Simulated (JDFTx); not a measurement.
Runs of JDFTx 1.7.0 (patched build) on CuO. The typed cell holds 2 atoms: a = 2.993 Å, b = 2.993 Å, c = 2.993 Å, α = 60.00°, β = 60.00°, γ = 60.00°. The cell comes from a database or a generator and needn't be the stable form of this composition.

```tsv
level	gap on the mesh (eV)	pressure (GPa)	largest force (eV/Å)
PBE+D3(BJ)	none	13.0	0.93
PBE+D2	none	(a)	0.88
PBE+D3	none	14.1	0.93
PBE	none	(b)	0.93
```

Alike in all rows: task single point; potentials or basis PseudoDojo-SR-PBE-0.5-standard with smoothed tails; no spin polarisation; cell as given; k mesh 7 × 7 × 7; cutoff (eV) 1252; smearing fermi-dirac 0.05 eV; the mesh is coarse, so values aren't converged.

Task: Fill in the values left out.

Result: (a) 17.6; (b) 18.2.

Caveats: all runs use coarse meshes; an odd number of electrons without spin polarisation forces a metal; a magnetic or distorted state may lie lower; the run has no spin polarisation; semilocal functionals often make such compounds metallic where correlation or magnetic order opens a gap, which also shifts bond lengths; pairwise dispersion overbinds metals, which lowers pressure and volume (some runs).

A gap of «none» marks a metal or a gap under the smearing width.

Wall-clock times with 2 atoms in the input: PBE+D3(BJ) single point, 5.1 min; PBE+D3 single point, 5.1 min; PBE+D2 single point, 5.2 min; PBE single point, 5.2 min. They ran on one thread of Arm Neoverse V1. Launch command: `jdftx -c 1 -i CuO.in -o CuO.out`. Each time covers all that its run computed. The hosts were shared with other jobs, which can slow a run.
